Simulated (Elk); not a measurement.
The system is CsH.

```
Cs H
1.0
     0.00000    3.18800    3.18800
     3.18800    0.00000    3.18800
     3.18800    3.18800    0.00000
Cs H
1 1
Direct
  0.00000 0.00000 0.00000
  0.50000 0.50000 0.50000
```

Base run:

| Property | Result |
| --- | --- |
| Program | Elk 11.2.3 (patched build) |
| Functional | LDA |
| Potentials or basis | APW+lo |
| rgkmax | 8 |
| k mesh | 7 × 7 × 7 |
| Occupations | fermi-dirac, width 0.05 eV |
| Spin | no spin polarisation |

Its results: band gap on the k mesh 2.23 eV, direct.

Question: The run is repeated on the same cell with these changes: functional from LDA to PBEsol. What comes out?

Answer: Band gap on the k mesh 2.41 eV, direct.

Caveats: spin-orbit coupling is left out, which moves the levels of the heavy elements; the mesh misses the band edges, which the band path finds closer together.

Not every run made on this cell is shown here.

Wall time of the runs with 2 atoms in the input: LDA band structure, 11 s; PBEsol band structure, 13 s. They ran on 4 threads of Arm Neoverse V1. The times give a sense of scale, and aren't a controlled comparison. The hosts were shared with other jobs, which can slow a run.
